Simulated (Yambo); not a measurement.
# SnS (Fm-3m) in Yambo: notebook

The runs below take SnS through optical spectrum, with PBEsol.

Program: Yambo 5.3.0. These are calculated values, not measurements. Logs are shortened: lines on timing, memory, paths and dates and some standing lists are left out, and cuts for length are marked.

## 1. The structure

The structure is cubic, space group Fm-3m (No. 225). The conventional cell has a = 5.800 Å, b = 5.800 Å, c = 5.800 Å, α = 90.00°, β = 90.00°, γ = 90.00°. Sn (site symmetry m-3m) has 6 S at 2.90 Å as nearest neighbours. S (site symmetry m-3m) is surrounded by 6 Sn at 2.90 Å.

Measurements of this composition are mostly on another form, of space group No. 62.

## 2. Optical spectrum, PBEsol

Input file optics6.in:

```
optics
chi
Chimod= "IP"
% BndsRnXd
 1 | 25 |
%
% LongDrXd
 1 | 1 | 0 |
%
% QpntsRXd
 1 | 1 |
%
% EnRngeXd
 0 | 20 | eV
%
% DmRngeXd
 0.1 | 0.1 | eV
%
ETStpsXd= 150
```

Input file scf.in:

```
&CONTROL
  calculation = 'scf'
  prefix = 'pwscf'
  outdir = './tmp'
  pseudo_dir = './pseudo'
/
&SYSTEM
  ibrav = 0
  A = 4.10121933
  nat = 2
  ntyp = 2
  ecutwfc = 72
  nbnd = 16
  occupations = 'smearing'
  smearing = 'fd'
  degauss = 0.00367493
  force_symmorphic = .true.
/
&ELECTRONS
  conv_thr = 4d-10
  electron_maxstep = 120
  mixing_beta = 0.5
/
ATOMIC_SPECIES
Sn   118.7100 Sn.upf
S     32.0600 S.upf
CELL_PARAMETERS alat
   0.0000000000    0.7071067813    0.7071067813
   0.7071067813    0.0000000000    0.7071067813
   0.7071067813    0.7071067813    0.0000000000
ATOMIC_POSITIONS alat
Sn     0.7071067813    0.7071067813    0.7071067813
S      0.0000000000    0.0000000000    0.0000000000
K_POINTS automatic
8 8 8 0 0 0
```

Input file nscf.in:

```
&CONTROL
  calculation = 'nscf'
  prefix = 'pwscf'
  outdir = './tmp'
  pseudo_dir = './pseudo'
/
&SYSTEM
  ibrav = 0
  A = 4.10121933
  nat = 2
  ntyp = 2
  ecutwfc = 72
  nbnd = 160
  occupations = 'fixed'
  force_symmorphic = .true.
/
&ELECTRONS
  conv_thr = 1d-08
  diago_full_acc = .true.
  diago_thr_init = 1d-06
/
ATOMIC_SPECIES
Sn   118.7100 Sn.upf
S     32.0600 S.upf
CELL_PARAMETERS alat
   0.0000000000    0.7071067813    0.7071067813
   0.7071067813    0.0000000000    0.7071067813
   0.7071067813    0.7071067813    0.0000000000
ATOMIC_POSITIONS alat
Sn     0.7071067813    0.7071067813    0.7071067813
S      0.0000000000    0.0000000000    0.0000000000
K_POINTS automatic
6 6 6 0 0 0
```

Potentials or basis: PseudoDojo 0.4.1 SR PBEsol standard.

Launch:

```bash
$ OMP_NUM_THREADS=1 pw.x -in scf.in > scf.out
$ OMP_NUM_THREADS=1 pw.x -in nscf.in > nscf.out
$ cd tmp/pwscf.save; p2y; mv SAVE ../..; cd ../..
$ OMP_NUM_THREADS=1 yambo
$ OMP_NUM_THREADS=1 yambo -F optics6.in -J optics6 -C optics6_out
```

Yambo's report:

```text
[... sections 02.01 to 02.04 as in the set-up run ...]

  [02.05] Energies & Occupations
  ==============================

  [X] === General ===
  [X] Electronic Temperature                        :  0.000000  0.000000 [eV K]
  [X] Bosonic    Temperature                        :  0.000000  0.000000 [eV K]
  [X] Finite Temperature mode                       : no
  [X] El. density                                   :  0.41002E+24 [cm-3]
  [X] Fermi Level                                   :  8.630867 [eV]

  [X] === Gaps and Widths ===
  [X] Conduction Band Min                           :  0.712150 [eV]
  [X] Valence Band Max                              :  0.000000 [eV]
  [X] Filled Bands                                  :  10
  [X] Empty Bands                                   :   11  160
  [X] Direct Gap                                    :  0.712150 [eV]
  [X] Direct Gap localized at k                     :   4
  [X] Indirect Gap                                  :  0.712150 [eV]
  [X] Indirect Gap between kpts                     :   4   4
  [X] Last valence band width                       :  3.910874 [eV]
  [X] 1st conduction band width                     :  4.146771 [eV]

 [03] Transferred momenta grid and indexing
 ==========================================

 IBZ Q-points                                      :  16
 BZ  Q-points                                      :  216

 K/Q-points units:
 rlu = crystal or reduced units; cc = cartesian coordinates; iku = interal k-units

 Q [ 1]         [rlu]:  0.000000  0.000000  0.000000
 Q [ 2]         [rlu]: -0.31283E-17 -0.31283E-17  0.16667
 Q [ 3]         [rlu]: -0.13351E-16 -0.13351E-16  0.33333
 Q [ 4]         [rlu]:  0.43748E-17  0.43748E-17 -0.50000
 Q [ 5]         [rlu]: -0.29518E-16  0.16667      0.16667
 Q [ 6]         [rlu]: -0.41215E-16  0.16667      0.33333
 Q [ 7]         [rlu]:  0.59275E-16  0.16667      0.50000
 Q [ 8]         [rlu]:  0.43748E-17  0.16667     -0.33333
 Q [ 9]         [rlu]:  0.13351E-16  0.16667     -0.16667
 Q [10]         [rlu]: -0.59036E-16  0.33333      0.33333
 Q [11]         [rlu]: -0.45383E-16  0.33333      0.50000
 Q [12]         [rlu]:  0.26701E-16  0.33333     -0.33333
 Q [13]         [rlu]:  0.11276E-15 -0.50000     -0.50000
 Q [14]         [rlu]:  0.166667  0.333333  0.500000
 Q [15]         [rlu]:  0.166667  0.333333 -0.333333
 Q [16]         [rlu]:  0.166667 -0.500000 -0.333333

 [WARNING] [Xd] User bands 1-25 break level degeneracy

 [04] Dipoles
 ============

  [04.01] Setup: observables and procedures
  =========================================

  [WF-Oscillators/G space/Transverse up loader] Normalization (few states)  min/max  :  0.14844E-16   1.0000

  [WR./optics6//ndb.dipoles]------------------------------------------------------
   Brillouin Zone Q/K grids (IBZ/BZ)                :   16  216   16  216
   RL vectors                                       :   4279 [WF]
   Fragmentation                                    : yes
   Electronic Temperature                           :  0.000000 [K]
   Bosonic    Temperature                           :  0.000000 [K]
   DIP band range                                   :   1  25
   DIP band range limits                            :  10  11
   DIP e/h energy range                             : -1.000000 -1.000000 [eV]
   RL vectors in the sum                            :   4279
   [r,Vnl] included                                 : yes
   Bands ordered                                    : yes
   Direct v evaluation                              : no
   Approach used                                    : G-space v
   Dipoles computed                                 : R V P [G-space]
   Wavefunctions                                    : Perdew, Burke & Ernzerhof SOL(X)+Perdew, Burke & Ernzerhof SOL(C)

  [WARNING] [r,Vnl^pseudo] included in position and velocity dipoles.

  [WARNING] In case H contains other non local terms, these are neglected

 [05] Optics
 ===========

 [X-CG] R(p) Tot o/o(of R):    1829   32400     100
```

It took 64 s on 1 thread of Intel Xeon 6975P-C (Granite Rapids), shared host; peak memory 0.24 GiB.

Results:

```yaml
Band_gap_on_the_k_mesh_mean-field_level: 0.71 eV, direct
Electronic_dielectric_constant_along_the_field: 21.14
```

Dielectric function (along the field direction of the input):
```csv
energy (eV),real part,imaginary part
0.27,21.78,1.32
1.21,26.80,7.26
2.28,27.40,50.01
3.36,-4.79,18.77
4.30,-0.63,10.31
5.37,-3.90,4.84
6.44,-0.09,2.49
7.52,-0.91,4.86
8.46,-2.44,4.66
9.53,-1.89,1.42
10.60,-1.47,2.23
11.68,-0.78,0.99
12.62,-0.90,0.39
13.69,-0.30,0.34
14.77,-0.02,0.73
15.84,0.11,0.40
16.78,0.06,0.27
17.85,0.35,0.19
18.93,0.34,0.20
20.00,0.44,0.11
```

Caveat: spectra need much finer meshes, so this one isn't converged; independent-particle spectra lack excitons; spin-orbit coupling is left out, which moves the levels of the heavy elements. A k mesh can miss the band edges.

## 3. Optical spectrum, PBEsol

Input file optics7.in:

```
optics
chi
Chimod= "HARTREE"
% BndsRnXd
 1 | 25 |
%
NGsBlkXd= 1 Ry
% LongDrXd
 0 | 1 | 0 |
%
% QpntsRXd
 1 | 1 |
%
% EnRngeXd
 0 | 15 | eV
%
% DmRngeXd
 0.3 | 0.3 | eV
%
ETStpsXd= 200
% XfnQP_E
 0.1 | 1.0 | 1.0 |
%
```

scf.in is that of step 2.

nscf.in is that of step 2.

Potentials or basis: PseudoDojo 0.4.1 SR PBEsol standard.

Launch:

```bash
$ OMP_NUM_THREADS=1 pw.x -in scf.in > scf.out
$ OMP_NUM_THREADS=1 pw.x -in nscf.in > nscf.out
$ cd tmp/pwscf.save; p2y; mv SAVE ../..; cd ../..
$ OMP_NUM_THREADS=1 yambo
$ OMP_NUM_THREADS=1 yambo -F optics7.in -J optics7 -C optics7_out
```

Yambo's report:

```text
[... sections 02.01 to 02.04 as in the set-up run ...]

  [02.05] Energies & Occupations
  ==============================

  [X] === General ===
  [X] Electronic Temperature                        :  0.000000  0.000000 [eV K]
  [X] Bosonic    Temperature                        :  0.000000  0.000000 [eV K]
  [X] Finite Temperature mode                       : no
  [X] El. density                                   :  0.41002E+24 [cm-3]
  [X] Fermi Level                                   :  8.630867 [eV]

  [X] === Gaps and Widths ===
  [X] Conduction Band Min                           :  0.712150 [eV]
  [X] Valence Band Max                              :  0.000000 [eV]
  [X] Filled Bands                                  :  10
  [X] Empty Bands                                   :   11  160
  [X] Direct Gap                                    :  0.712150 [eV]
  [X] Direct Gap localized at k                     :   4
  [X] Indirect Gap                                  :  0.712150 [eV]
  [X] Indirect Gap between kpts                     :   4   4
  [X] Last valence band width                       :  3.910874 [eV]
  [X] 1st conduction band width                     :  4.146771 [eV]

 [03] Transferred momenta grid and indexing
[... 123 lines left out ...]
 ============

  [05.01] Setup: observables and procedures
  =========================================

  [WF-Oscillators/G space/Transverse up loader] Normalization (few states)  min/max  :  0.14844E-16   1.0000

  [WR./optics7//ndb.dipoles]------------------------------------------------------
   Brillouin Zone Q/K grids (IBZ/BZ)                :   16  216   16  216
   RL vectors                                       :   4279 [WF]
   Fragmentation                                    : yes
   Electronic Temperature                           :  0.000000 [K]
   Bosonic    Temperature                           :  0.000000 [K]
   DIP band range                                   :   1  25
   DIP band range limits                            :  10  11
   DIP e/h energy range                             : -1.000000 -1.000000 [eV]
   RL vectors in the sum                            :   4279
   [r,Vnl] included                                 : yes
   Bands ordered                                    : yes
   Direct v evaluation                              : no
   Approach used                                    : G-space v
   Dipoles computed                                 : R V P [G-space]
   Wavefunctions                                    : Perdew, Burke & Ernzerhof SOL(X)+Perdew, Burke & Ernzerhof SOL(C)

  [WARNING] [r,Vnl^pseudo] included in position and velocity dipoles.

  [WARNING] In case H contains other non local terms, these are neglected

 [06] Optics
 ===========

 [X-CG] R(p) Tot o/o(of R):    1829   32400     100
```

Run time: 65 s. Hardware: 1 thread of Intel Xeon 6975P-C (Granite Rapids), shared host; peak memory 0.33 GiB.

What came out:

```yaml
Band_gap_on_the_k_mesh_mean-field_level: 0.71 eV, direct
Electronic_dielectric_constant_along_the_field: 18.43
Electronic_dielectric_constant_along_the_field_independent_particles: 19.68
```

Dielectric function (along the field direction of the input):
```
energy (eV)  real part  imaginary part
       0.30      18.76            2.89
       1.06      18.15            6.16
       1.81      19.50            9.23
       2.56       6.46           29.72
       3.39      -3.01           15.04
       4.15      -3.47            7.78
       4.90      -3.17            6.73
       5.65      -2.38            4.19
       6.48      -1.14            3.00
       7.24      -1.21            3.12
       7.99      -0.76            2.45
       8.74      -0.97            2.74
       9.57      -1.23            1.74
      10.33      -0.45            1.44
      11.08      -0.67            1.26
      11.83      -0.25            1.15
      12.66      -0.66            1.04
      13.42      -0.34            0.66
      14.17      -0.06            0.45
      15.00       0.16            0.53
```

Caveat: the scissor is the correction of the direct gap in an earlier G0W0 run on the same states; spectra need much finer meshes, so this one isn't converged; these spectra lack excitons; spin-orbit coupling is left out, which moves the levels of the heavy elements.
